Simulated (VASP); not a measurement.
Set up this calculation in VASP 6.6.1, as the native input.

```
Task                   : single point
Functional             : PBE
Potentials or basis    : VASP PAW PBE potentials, release 64 (Ta_pv, P)
Cutoff                 : 520 eV
k mesh                 : 16 × 16 × 16
Occupations            : gaussian, width 0.1 eV
Spin                   : no spin polarisation
Dipole correction      : no
Further INCAR settings : ALGO = Fast; EDIFF = 1e-06; NBANDS = 24
```

The structure of TaP lies in POSCAR:

```
TaP
1.0
   -1.7520144985      1.7520144985      5.2110788182
    1.7520144985     -1.7520144985      5.2110788182
    1.7520144985      1.7520144985     -5.2110788182
Ta P
2 2
Direct
    0.0000000000      0.0000000000      0.0000000000
    0.7500000000      0.2500000000      0.5000000000
    0.5000000000      0.5000000000      0.0000000000
    0.2500000000      0.7500000000      0.5000000000
```

Measurements of this composition are mostly on another form, of space group No. 109.

The input as run:

INCAR

```
ALGO = Fast
EDIFF = 1E-6
ENCUT = 520
GGA = PE
ISIF = 2
ISMEAR = 0
LASPH = True
LCHARG = True
LELF = True
LREAL = False
LVHAR = True
LWAVE = False
NBANDS = 24
NELM = 100
PREC = Accurate
SIGMA = 0.1
```

KPOINTS

```
k-points
0
Gamma
  16 16 16
```

Potentials or basis: VASP PAW PBE potentials, release 64 (Ta_pv, P).

Command:

```console
$ cat potpaw_PBE.64/Ta_pv/POTCAR potpaw_PBE.64/P/POTCAR > POTCAR
$ mpirun -np 1 vasp_std > vasp.out
```

It gave:

```
Pressure               : 0.1 GPa
Band gap on the k mesh : none (metal or under the smearing width)
```

Run time: 14 min on 1 thread of Intel(R) Xeon(R) Platinum 8488C (Sapphire Rapids), with other jobs on the host, peak memory 0.67 GiB.
